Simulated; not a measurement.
Crystal: CrSiTe3.

```
Te Cr Si
1.0
     3.41526    1.97180    7.25768
    -3.41526    1.97180    7.25768
     0.00000   -3.94360    7.25768
Te Cr Si
6 2 2
Direct
  0.43975 0.07765 0.72118
  0.07765 0.72118 0.43975
  0.72118 0.43975 0.07765
  0.27882 0.56025 0.92235
  0.92235 0.27882 0.56025
  0.56025 0.92235 0.27882
  0.66619 0.66619 0.66619
  0.33381 0.33381 0.33381
  0.05220 0.05220 0.05220
  0.94780 0.94780 0.94780
```

The cell is a database's computed one.

Base run:

- Program: an electronic-structure code
- Functional: PBE0
- Potentials or basis: built-in PAW
- Cutoff: 420 eV
- Density cutoff: 1680 eV
- k mesh: 4 × 4 × 4
- Occupations: fermi-dirac, width 0.05 eV
- Spin: collinear spin, ferromagnetic start
- Starting moments: [0.0, 0.0, 0.0, 0.0, 0.0, 0.0, 3.0, 3.0, 0.0, 0.0] μB

Its results: band gap on the k mesh 1.69 eV, indirect (least direct gap 1.93 eV); net moment 6.00 μB per cell; site moments Te -0.10; Cr +3.34; Si +0.02 μB; largest force 0.112 eV/Å.

Task: The run is repeated on the same cell with these changes: functional from PBE0 to HSE06. What comes out?

Result: Band gap on the k mesh 1.07 eV, indirect (least direct gap 1.29 eV); net moment 6.00 μB per cell; site moments Te -0.10; Cr +3.35; Si +0.02 μB; largest force 0.098 eV/Å.

Caveats: the magnetic or orbital state may not be the lowest; spin-orbit coupling is left out, which moves the levels of the heavy elements; only a ferromagnetic start was run, and an antiferromagnetic order may lie lower in energy; the PAW data sets come from PBE, with cores solved anew for the run's functional, which leaves a small shift of forces and pressure.

A k mesh can miss the band edges.

Not every run made on this cell is shown here.

Wall-clock times with 10 atoms in the input: PBE0 single point, 3 min; HSE06 single point, 3.5 min. They ran on one NVIDIA H100 GPU, with 2 threads of AMD EPYC 7R13 (Zen 3). The times give a sense of scale, and aren't a controlled comparison. The hosts were shared, so the times are rough. The program was a development build.
